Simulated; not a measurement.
Relax this structure to zero stress and force, keeping its symmetry:

```yaml
crystal:
  lattice:
    - [4.73200, 0.00000, 0.00000]
    - [0.00000, 4.73200, 0.00000]
    - [0.00000, 0.00000, 4.73200]
  atoms:
    - { symbol: Ca, position: [0.00000, 0.00000, 0.00000] }
    - { symbol: Sn, position: [0.00000, 0.50000, 0.50000] }
    - { symbol: Sn, position: [0.50000, 0.00000, 0.50000] }
    - { symbol: Sn, position: [0.50000, 0.50000, 0.00000] }
```

Method: DFT PBE, scalar-relativistic, plane waves, PAW.

Settings: cutoff 420 eV, Γ-centred mesh 10×10×10 on the computed 4-atom cell, Gaussian smearing of 0.10 eV; no spin polarisation.

What does it relax to?

The volume rises by 0.71 Å³/atom to 27.20 Å³/atom, and the energy falls by 2.6 meV/atom. Final structure:
```
Ca Sn
1.0
     4.77372    0.00000    0.00000
     0.00000    4.77372    0.00000
     0.00000    0.00000    4.77372
Ca Sn
1 3
Direct
  0.00000 0.00000 0.00000
  0.00000 0.50000 0.50000
  0.50000 0.00000 0.50000
  0.50000 0.50000 0.00000
```

The PBE cell relaxation behind this (4 atoms in its input) took 38 s on one thread (processor not recorded). The program was a development build.
